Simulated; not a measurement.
KMnF3 at several levels of theory

One geometry, relaxed with PBE, and single points on it; plane waves with PAW potentials, scalar-relativistic unless the row names spin-orbit coupling. Collinear spin, ending at 5.0 μB a primitive cell. +U rows take U_eff Mn 3.90 eV on the d shells. Meshes are on the primitive cell of 5 atoms. Gaps are the least over mesh and band path; pressure is positive in compression. Smearing is Gaussian, 0.02 eV.

```cif
data_structure
_symmetry_space_group_name_H-M 'P 1'
_symmetry_Int_Tables_number 1
_cell_length_a 4.2521
_cell_length_b 4.2521
_cell_length_c 4.2521
_cell_angle_alpha 90.000
_cell_angle_beta 90.000
_cell_angle_gamma 90.000
_cell_volume 76.88
loop_
_atom_site_label
_atom_site_type_symbol
_atom_site_fract_x
_atom_site_fract_y
_atom_site_fract_z
_atom_site_occupancy
K1 K 0.50000 0.50000 0.50000 1
Mn1 Mn 0.00000 0.00000 0.00000 1
F1 F 0.50000 0.00000 0.00000 1
F2 F 0.00000 0.50000 0.00000 1
F3 F 0.00000 0.00000 0.50000 1
```

```csv
level,cutoff (eV),k mesh,gap (eV),pressure (GPa),largest moment (μB),rough cost with bands (core-min)
PBE,420,8×8×8,1.33,0.0,4.20,1
```

Problem. What do r2SCAN, PBE+U, LDA give on the same cell?

Solution.
```
 level cutoff (eV) k mesh gap (eV) pressure (GPa) largest moment (μB) rough cost with bands (core-min)
r2SCAN          500   8×8×8      2.11            -3.0                 4.26                               1.7
 PBE+U          420   8×8×8      2.68             1.1                 4.25                               1.2
   LDA          420   8×8×8      0.98            -7.1                 4.17                                 1
```

The state reached may not be the lowest one. The cell holds one magnetic atom, so it can only be ferromagnetic; an antiferromagnetic order may lie lower.

Symmetry holds off the tilts and polar distortions that many cubic perovskites undergo.

Hardware used for the timed runs behind this: one thread of Arm Neoverse V1. The hosts were shared with other jobs. The program was a development build.
